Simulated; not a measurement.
**Sensitivity of the gradients in Rb3NaW2O8 to the input**

Cell: a Materials Project structure (computed, not necessarily an observed phase).

Space group P-3m1 (No. 164); a = 6.3581, c = 8.0229 Å, γ = 120.00°.

| site | Wyckoff | site symmetry | x | y | z |
| --- | --- | --- | --- | --- | --- |
| Rb1 | 1b | -3m. | 0.0000 | 0.0000 | 0.5000 |
| Rb2 | 2d | 3m. | 0.6667 | 0.3333 | 0.1686 |
| Na | 1a | -3m. | 0.0000 | 0.0000 | 0.0000 |
| W | 2d | 3m. | 0.6667 | 0.3333 | 0.7237 |
| O7 | 6i | .m. | 0.8215 | 0.6430 | 0.8046 |
| O13 | 2d | 3m. | 0.6667 | 0.3333 | 0.4986 |

One atom of each set is listed.

Reference run. Method: Kohn–Sham DFT, PBE, plane waves and PAW, scalar-relativistic, 420 eV cutoff, Γ-centred 4×4×3 k-points, Fermi–Dirac smearing 0.02 eV.

Q: The input is changed as follows: `scf.initial_density.chi_scale`: not typed → 0.0; `kpoints.mp_grid.grid`: [4, 4, 3] → [1, 1, 1]. What happens to V_zz (10²¹ V/m²) and η?

A: 

```csv
site,V_zz reference,η reference,V_zz changed,η changed
Rb1,-4.55,0.00,-4.93,0.00
Rb2,-2.01,0.00,0.15,0.00
Na,-0.41,0.00,-0.32,0.00
W,-8.14,0.00,-6.83,0.00
O7,1.49,0.53,2.52,0.51
O13,0.78,0.00,0.59,0.00
```

The largest change of V_zz is on Rb2, from -2.01 to 0.15. In per cent, |V_zz| changes by +8 on Rb, -16 on W, -25 to +69 on O (all sites that start above 0.5, bar those whose gradient vanishes or changes sign or whose main axis turns by over 40°). On O7 V_xx and V_yy change places (or their axes turn by over 50°), so the two values of η hide a larger change. V_zz changes sign on Rb2 (same axis). SCF iterations: 7 and 9. In the changed run the k-mesh is coarser than the standard one, so its values aren't converged ones.

On the reference run: The largest force is 1.2 eV/Å, so the atoms aren't at the calculated equilibrium and relaxing them would move these values. Without spin–orbit coupling the gradients at and beside W can be off by some per cent, at some sites by more.

Run times: of two timed runs behind this (inputs of 14 atoms), the shorter took 5.2 s of wall time and the longer 13 s, on one thread of Intel Xeon Platinum 8375C (Ice Lake). Launch command: `dft run input.yaml --threads 1 --pin off --max-ram 2560MiB --backend cpu --events-out ev --progress --plain --runs-dir out`. The hosts were shared with other jobs. The program was a development build.
